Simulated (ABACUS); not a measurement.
**SiRu under changes of volume**

One of the cells (12.399 Å³/atom); the others are scaled copies at fixed shape and fractional positions:

```
CELL_PARAMETERS angstrom
2.91612 0.00000 0.00000
0.00000 2.91612 0.00000
0.00000 0.00000 2.91612
ATOMIC_POSITIONS crystal
Ru 0.00000 0.00000 0.00000
Si 0.50000 0.50000 0.50000
```

The cell comes from a database or a generator and needn't be the stable form of this composition.

* Program: ABACUS 3.10.1
* Functional: PBEsol
* Potentials or basis: PseudoDojo NC SR 0.4.1 PBEsol standard
* Cutoff: 1143 eV
* Density cutoff: 4572 eV
* Basis: plane waves
* k mesh: 9 × 9 × 9
* Occupations: fermi-dirac, width 0.05 eV
* Spin: no spin polarisation

| volume (Å³/atom) | energy over the lowest point (meV/atom) | pressure (GPa) |
| --- | --- | --- |
| 11.655 | 36.88 | 18.0 |
| 11.903 | 14.49 | 10.9 |
| 12.151 | 2.52 | 4.5 |
| 12.399 | 0.00 | -1.3 |
| 12.647 | 6.00 | -6.4 |
| 12.895 | 19.62 | -11.1 |
| 13.143 | ? | ? |

Problem. What does the run at 13.143 Å³/atom give?

Solution. Energy over the lowest point 40.05 meV/atom; pressure -15.2 GPa.

Worked out: A Birch-Murnaghan fit of order 3 (a polynomial in V^(-2/3)) to the other rows has its minimum at 12.34 Å³/atom with B0 = V·E''(V) = 279 GPa and B' = 4.2. It gives 40.18 meV/atom at 13.143 Å³/atom, against the run's 40.05, and -dE/dV = -15.4 GPa, against -15.2.

Energies are extrapolated to zero smearing.

Run times: 7 timed runs behind this (PBEsol equation of state; inputs of 2 atoms) took 5.5 to 10 s of wall time each (median 9.7 s), on 4 MPI ranks of AMD EPYC 7R43 (Zen 3). Launch command: `OMP_NUM_THREADS=1 mpirun -np 4 abacus > log`. The hosts were shared with other jobs.
